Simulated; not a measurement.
**CaHg2: equation of state with PBE**

Crystal: CaHg2.

```
Hg Ca
1.0
     5.40581    0.00000    0.00000
    -2.70290    4.68157    0.00000
     0.00000    0.00000    3.58987
Hg Ca
2 1
Direct
  0.33333 0.66667 0.05317
  0.66667 0.33333 0.94683
  0.00000 0.00000 0.00000
```

The cell comes from a database or a generator and needn't be the stable form of this composition.

```json
{"Program": "unnamed code", "Task": "equation of state", "Functional": "PBE", "Potentials or basis": "built-in PAW", "Cutoff": "420 eV", "Density cutoff": "1680 eV", "k mesh": "6 × 6 × 8", "Occupations": "fermi-dirac, width 0.05 eV", "Spin": "no spin polarisation"}
```

- Equilibrium volume: 30.53 Å³/atom
- Bulk modulus at fixed shape and positions: 24 GPa
- Pressure derivative of the bulk modulus: 5.8

Energy against volume, from the lowest point:
```csv
volume (Å³/atom),energy (meV/atom)
28.467,12.14
29.072,5.69
29.678,1.75
30.284,0.00
30.889,0.15
31.495,1.97
32.101,5.26
```

All runs of the series together: 15 s on 2 threads of Intel(R) Xeon(R) 6975P-C (Granite Rapids) (shared host).

Caveat: the cell was scaled at fixed shape and fractional positions, which overstates the stiffness of a crystal with free parameters, most of all of layers and chains. Spin-orbit coupling is left out, which matters for the levels of Hg.
